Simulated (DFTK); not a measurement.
**SbAs under changes of volume**

One of the cells (26.599 Å³/atom); the others are scaled copies at fixed shape and fractional positions:

```xyz
2
Lattice="2.0327 1.1736 3.7166 -2.0327 1.1736 3.7166 0.0000 -2.3472 3.7166" Properties=species:S:1:pos:R:3 pbc="T T T"
Sb    0.0000    0.0000    8.5954
As    0.0000    0.0000    2.5544
```

The cell is a database's computed one.

| Property | Result |
| --- | --- |
| Program | DFTK 0.8.2 |
| Functional | RPBE |
| Potentials or basis | cp2k.nc.sr.pbe.v0_1.semicore.gth (PBE, GTH) |
| Cutoff | 544 eV |
| k mesh | 6 × 6 × 6 |
| Occupations | fermi-dirac, width 0.05 eV |
| Spin | no spin polarisation |

```tsv
volume (Å³/atom)	energy over the lowest point (meV/atom)	pressure (GPa)	largest force (eV/Å)
25.003	46.17	6.3	0.533
25.535	?	?	?
26.067	13.77	3.1	0.252
26.599	5.01	1.8	0.125
27.131	0.57	0.5	0.007
27.663	0.00	-0.6	0.104
28.194	2.85	-1.6	0.208
```

Q: What does the run at 25.535 Å³/atom give?

A: Energy over the lowest point 27.30 meV/atom; pressure 4.6 GPa; largest force 0.388 eV/Å.

Worked out: A Birch-Murnaghan fit of order 3 (a polynomial in V^(-2/3)) to the other rows has its minimum at 27.48 Å³/atom with B0 = V·E''(V) = 56 GPa and B' = 4.6 at fixed shape and positions, which overstates the stiffness. It gives 27.29 meV/atom at 25.535 Å³/atom, against the run's 27.30, and -dE/dV = 4.9 GPa, against 4.6.

Energies are extrapolated to zero smearing.

Caveats: GTH potentials come without recommended cutoffs, and this one wasn't checked for convergence; the potentials were made for another functional, which shifts forces and pressure.

Cost: 7 timed runs behind this (RPBE single point; inputs of 2 atoms) needed 29 to 36 s of wall time each (median 29 s), on one thread of AMD EPYC 7R43 (Zen 3). Launch command: `julia --threads=1 run.jl`. The hosts were shared with other jobs, which can slow a run.
